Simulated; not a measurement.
# CuCl: the relaxed cell by functional

The starting cell is an entry of the Crystallography Open Database (1963):

```yaml
crystal:
  lattice:
    - [3.91000, 0.00000, 0.00000]
    - [-1.95500, 3.38616, 0.00000]
    - [0.00000, 0.00000, 6.42000]
  atoms:
    - { symbol: Cu, position: [0.33333, 0.66667, 0.00000] }
    - { symbol: Cu, position: [0.66667, 0.33333, 0.50000] }
    - { symbol: Cl, position: [0.33333, 0.66667, 0.38500] }
    - { symbol: Cl, position: [0.66667, 0.33333, 0.88500] }
```

Atoms and cell were relaxed at zero pressure with plane-wave PAW DFT (one set of PAW datasets, made under PBE, for all functionals; 420 eV; 12×12×4 Γ-centred mesh, fermi-dirac occupations of width 0.020 eV; no spin polarisation, no spin-orbit coupling, no dispersion correction), keeping the symmetry (P6_3mc, No. 186).

Which functional gives the smallest cell, and how wide is the spread?

The relaxed conventional cells:

```tsv
functional	a (Å)	c (Å)	volume (Å³/atom)	formation energy (eV/atom)
LDA	3.656	6.092	17.63	-0.544
PBEsol	3.717	6.183	18.49	-0.415
PBE	3.821	6.312	19.95	-0.404
the entry	3.910	6.420	21.25	–
```

LDA gives the smallest volume and PBE the largest, 13.1 % more, the usual order, since LDA overbinds and PBE's gradient terms loosen the lattice. Against the entry's volume: LDA -17.0 %, PBEsol -13.0 %, PBE -6.1 %. No verdict is drawn from this: the entry is old or was flagged in a check, so the entry may be off as well as the functionals. The formation energies span 0.14 eV an atom, lowest under LDA.

Caveats: each relaxation keeps the start's symmetry, so a distorted cell may lie lower; computed cells are at 0 K with fixed nuclei, while the entry holds thermal expansion, often some tenths of a per cent in volume and more in soft crystals; the relaxed cell lies far from the entry, by an error of the functional or of the entry; formation energies are at zero smearing against the elements' usual phases under the same functional, gases as free molecules, uncorrected.

Timing: 4 timed runs behind this (inputs of 4 atoms) needed 36 to 74 s of wall time each, on 2 threads of Arm Neoverse V1. Launch command: `dft run input.yaml --threads 2 --pin off --max-ram 5632MiB --backend cpu --events-out ev --progress --plain --runs-dir out`. The hosts were shared, and the program was a development build.
